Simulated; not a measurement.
KIO3:

```
CELL_PARAMETERS angstrom
3.15510 1.82160 2.67900
-3.15510 1.82160 2.67900
0.00000 -3.64319 2.67900
ATOMIC_POSITIONS crystal
I 0.00474 0.00474 0.00474
K 0.50579 0.50579 0.50579
O 0.05734 0.59998 0.03538
O 0.03538 0.05734 0.59998
O 0.59998 0.03538 0.05734
```

The cell comes from a database or a generator and needn't be the stable form of this composition.

* Program: an electronic-structure code
* Task: single point
* Functional: PBE
* Potentials or basis: built-in PAW
* Cutoff: 420 eV (not typed: the program's choice for these potentials)
* k mesh: 6 × 6 × 6
* Occupations: fermi-dirac, width 0.05 eV
* Spin: no spin polarisation

On this cell: pressure 0.3 GPa; largest force 0.049 eV/Å; band gap on the k mesh 2.57 eV, direct.

The same run follows on a disturbed copy (atoms moved at random, drawn with an rms of 0.05 Å):

```xyz
5
Lattice="3.1551 1.8216 2.6790 -3.1551 1.8216 2.6790 0.0000 -3.6432 2.6790" Properties=species:S:1:pos:R:3 pbc="T T T"
I    -0.0039    0.0469    0.0643
K     0.0616   -0.0197    4.0632
O    -1.6695    1.0717    1.8755
O    -0.1064   -2.0200    1.8475
O     1.7379    0.9888    1.8552
```

Q: What changes?

A: The energy moves by +15.3 meV/atom; pressure -1.5 GPa; largest force 1.706 eV/Å; band gap on the k mesh 2.25 eV, direct.

Forces in eV/Å, atoms in the order of the input:
```
I    0.155 -1.468 -0.854
K   -0.051  0.062 -0.018
O   -0.941  0.473  0.513
O    0.137  0.568 -0.166
O    0.700  0.365  0.526
```

Stress tensor (GPa, compression positive):
```
-4.24  0.54  0.05
 0.54  0.57 -2.19
 0.05 -2.19 -0.95
```

Caveats: spin-orbit coupling is left out, which moves the levels of the heavy elements.

A k mesh can miss the band edges.

Time and hardware: of two timed runs behind this (PBE single point; inputs of 5 atoms), the shorter needed 5.1 s of wall time and the longer 20 s, on 2 threads of Arm Neoverse V1. Launch command: `dft run input.yaml --threads 2 --pin off --max-ram 5120MiB --backend cpu --events-out ev --progress --plain --runs-dir out`. The hosts were shared, and the program was a development build.
